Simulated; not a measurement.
**Ta2O5: Quadrupolar parameters**

The cell is an entry of the Crystallography Open Database (COD), ions relaxed with PBE at fixed cell.

Space group C2/c (No. 15); a = 12.7853, b = 4.8537, c = 5.5276 Å, β = 104.26°.

```csv
site,Wyckoff,site symmetry,x,y,z
Ta,8f,1,0.6396,0.7455,0.2629
O5,4e,2,0.5000,0.5941,0.2500
O7,8f,1,0.3918,0.0571,0.0314
O11,8f,1,0.7947,0.9272,0.3719
```

One atom of each set is listed; the run and its k-mesh use a cell of 14 atoms with edges of 6.84, 6.84, 5.53 Å.

All values are calculated (DFT, PBE, plane waves and PAW (field gradients read without the response of the frozen cores, which leaves them typically 4 to 6 % off), scalar-relativistic, 420 eV cutoff, Γ-centred 5×5×4 k-points, Fermi–Dirac smearing 0.02 eV), not measured.

V_zz is the principal component of the electric field gradient with the largest magnitude, η = (V_xx − V_yy)/V_zz and C_Q = eQV_zz/h.

¹⁸¹Ta: I = 7/2, Q = 3170 mb; ¹⁷O: I = 5/2, Q = -25.58 mb. Q values from Pyykkö, Mol. Phys. 116, 1328 (2018).

| site | atoms | first shell | V_zz (10²¹ V/m²) | η | C_Q (MHz) |
| --- | --- | --- | --- | --- | --- |
| Ta | 4 | 6 O at 1.84–2.16 Å | 10.43 | 0.61 | 800 |
| O5 | 2 | 2 Ta at 1.92 Å, angle 135° | 2.00 | 0.64 | -1.24 |
| O7 | 4 | 2 Ta at 1.84–1.99 Å, angle 150° | 1.77 | 0.43 | -1.09 |
| O11 | 4 | 3 Ta at 1.99–2.16 Å | -4.00 | 0.45 | 2.48 |

At O7 V_zz points along the longer of its two bonds, to Ta (within 6°). At O11 V_zz stands upright on the plane through its three neighbours (within 8°).

At this cell the PBE pressure is 5 GPa, so with PBE the cell would grow if it were relaxed. Without spin–orbit coupling the gradients at and beside Ta can be off by some per cent, at some sites by more. The database positions were far from equilibrium, so the relaxed structure may not be the compound's real one.

The run behind this (14 atoms in its input) took 41 s on one thread of AMD EPYC 9R45 (Zen 5), with a peak memory of 0.7 GiB. Command: `dft run input.yaml --threads 1 --pin off --max-ram 3072MiB --backend cpu --events-out ev --progress --plain --runs-dir out`. The host was shared, and the program was a development build.
